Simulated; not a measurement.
# Sensitivity of the gradients in KSbF6 to the input

Cell: a Materials Project structure (computed, not necessarily an observed phase), taken as it stands.

Space group P4_2/mcm (No. 132); a = 5.1885, c = 9.7064 Å.

| site | Wyckoff | site symmetry | x | y | z |
| --- | --- | --- | --- | --- | --- |
| K | 2d | -42m | 0.5000 | 0.5000 | 0.7500 |
| Sb | 2a | m.mm | 0.0000 | 0.0000 | 0.0000 |
| F5 | 8o | ..m | 0.8170 | 0.1830 | 0.1371 |
| F7 | 4i | m.2m | 0.2593 | 0.7407 | 0.5000 |

One atom of each set is listed.

Reference run. Computed with an electronic-structure code: DFT, PBE, plane waves and PAW, scalar-relativistic, 420 eV cutoff, Γ-centred 5×5×3 k-points, Fermi–Dirac smearing 0.02 eV.

(1) The input is changed as follows: `scf.occupations.method`: fermi_dirac → methfessel_paxton; `scf.occupations.width`: 0.02 → 0.15; `scf.lower_state_search`: not typed → off. What happens to V_zz (10²¹ V/m²) and η?

Answers

(1) 

| site | V_zz reference | η reference | V_zz changed | η changed |
| --- | --- | --- | --- | --- |
| K | 0.35 | 0.00 | 0.35 | 0.00 |
| Sb | -0.99 | 0.42 | -0.99 | 0.42 |
| F5 | 15.83 | 0.04 | 15.83 | 0.04 |
| F7 | 15.38 | 0.09 | 15.38 | 0.09 |

All printed values agree. The gap of 5.4 eV is far wider than the smearing, so the levels stay full or empty whatever the smearing's form; with a small gap this would fail. SCF iterations: 6 and 6.

On the reference run: At this cell the principal stresses reach 5 GPa in size with PBE, which can matter for small gradients. The largest force is 0.6 eV/Å, so the atoms aren't at the calculated equilibrium and relaxing them would move these values. Without spin–orbit coupling (the program notes it for Sb) the gradients can shift by some per cent, and by up to a factor of two, as the program warns. With these PAW files V_zz is typically within 2 to 3 % of all-electron values, but misses above 10 % occur on Sb.

Timing: of two timed runs behind this (inputs of 16 atoms), the shorter needed 27 s of wall time and the longer 28 s, on one thread of Arm Neoverse V1. Launch command: `dft run input.yaml --threads 1 --pin off --max-ram 2560MiB --backend cpu --events-out ev --progress --plain --runs-dir out`. The hosts were shared, so the times are rough. The program was a development build.
